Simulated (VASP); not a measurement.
Crystal: SnS2 (Berndtite-2T).

```xyz
3
Lattice="3.6390 0.0000 0.0000 -1.8195 3.1515 0.0000 0.0000 0.0000 5.8680" Properties=species:S:1:pos:R:3 pbc="T T T"
Sn    0.0000    0.0000    0.0000
S     1.8195    1.0505    4.4010
S     0.0000    2.1010    1.4670
```

Program: VASP 6.6.1. Alike in all runs: level PBE; no spin polarisation; cell as given; k mesh 8 × 8 × 5. Hardware: 1 thread of Intel(R) Xeon(R) Platinum 8375C CPU @ 2.90GHz (Ice Lake), with other jobs on the host.

Task: Order these runs on this cell by their wall time, lowest first.
A. task band structure; potentials or basis VASP PAW PBE potentials, release 64 (Sn_d, S_h); cutoff (eV) 900; smearing fermi-dirac 0.05 eV
B. task band structure; potentials or basis VASP PAW PBE potentials, release 54 (Sn_d, S); cutoff (eV) 520; smearing fermi-dirac 0.05 eV
C. task single point; potentials or basis VASP PAW PBE potentials, release 64 (Sn_d, S); cutoff (eV) 520; smearing gaussian 0.029 eV

Result: C (38 s), B (77 s), A (300 s).
